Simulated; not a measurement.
Runs of the program on Cs. The structure is tetragonal, space group I4/mmm (No. 139). The conventional cell has a = 5.500 Å, b = 5.500 Å, c = 8.194 Å, α = 90.00°, β = 90.00°, γ = 90.00°. This isn't the form of Cs at room conditions, which is bcc.

```csv
level,cutoff (eV),gap on the mesh (eV),pressure (GPa),relaxed volume (Å³/atom)
revPBE,420,none,0.0,(a)
r2SCAN,500,none,0.0,123.95
BLYP,420,none,0.0,123.95
LDA,420,none,0.0,96.43
PBEsol,420,none,0.0,108.77
```

Alike in all rows: task relaxation of cell and atoms; potentials or basis built-in PAW; no spin polarisation; cell relaxed; k mesh 7 × 7 × 7; smearing fermi-dirac 0.05 eV.

Estimate the missing entries.

(a) 129.20.

Caveats: the plane-wave basis is chosen anew once the cell has moved, so the energies of steps on either side of that aren't comparable; the PAW data sets come from PBE, with cores solved anew for the run's functional, which leaves a small shift of forces and pressure; the volume moved by over 15 % (some runs).

A k mesh can miss the band edges, and the runs leave out spin-orbit coupling on Cs.

A gap of «none» marks a metal or a gap under the smearing width.

Runs at the PBE level aren't shown here.

Wall time of the runs: BLYP cell relaxation, 4.1 s; revPBE cell relaxation, 7 s; LDA cell relaxation, 9.6 s; r2SCAN cell relaxation, 10 s; PBEsol cell relaxation, 13 s. They ran on 2 threads of Arm Neoverse V1. This isn't a like-for-like benchmark. The hosts were shared with other jobs. The program was a development build.
